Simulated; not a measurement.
Relaxed sheet of Sc2C:

```xyz
3
Lattice="3.2842 0.0000 0.0000 -1.6421 2.8442 0.0000 0.0000 0.0000 30.9232" Properties=species:S:1:pos:R:3 pbc="T T F"
Sc    0.0000    1.8961   14.2427
C     0.0000    0.0000   15.4616
Sc    1.6421    0.9481   16.6806
```

Method: DFT PBE+D3(BJ), scalar-relativistic, plane waves, PAW. Plane waves to 420 eV, a k mesh through Γ of 15×15×1 on the computed 3-atom cell and Gaussian smearing (0.10 eV); no spin polarisation. The sheet is isolated along c (Coulomb cut-off).

Atoms relax at each strain; stress is positive in compression. Unstrained: gap none (metal or semimetal), thickness 2.438 Å.

Question: Which strain in the plane gives ΔE (meV/cell) = 11.3, σxx (N/m) = -1.79, σyy (N/m) = -0.28?

Answer: Strain along x (y held) of +2 %. Stress that grows in proportion gives ΔE = ½σεA, with A = 9.34 Å² unstrained, so ε is about +2.2 %; negative stress means stretching. The gap is then none (metal or semimetal).

Wall times with 3 atoms in the input, where recorded: PBE+D3(BJ) cell relaxation (2 runs), 57 to 65 s each; PBE+D3(BJ) relaxation (3 runs), 78 s to 1.7 min each. They ran on one thread (processor not recorded). This isn't a like-for-like benchmark. The program was a development build.
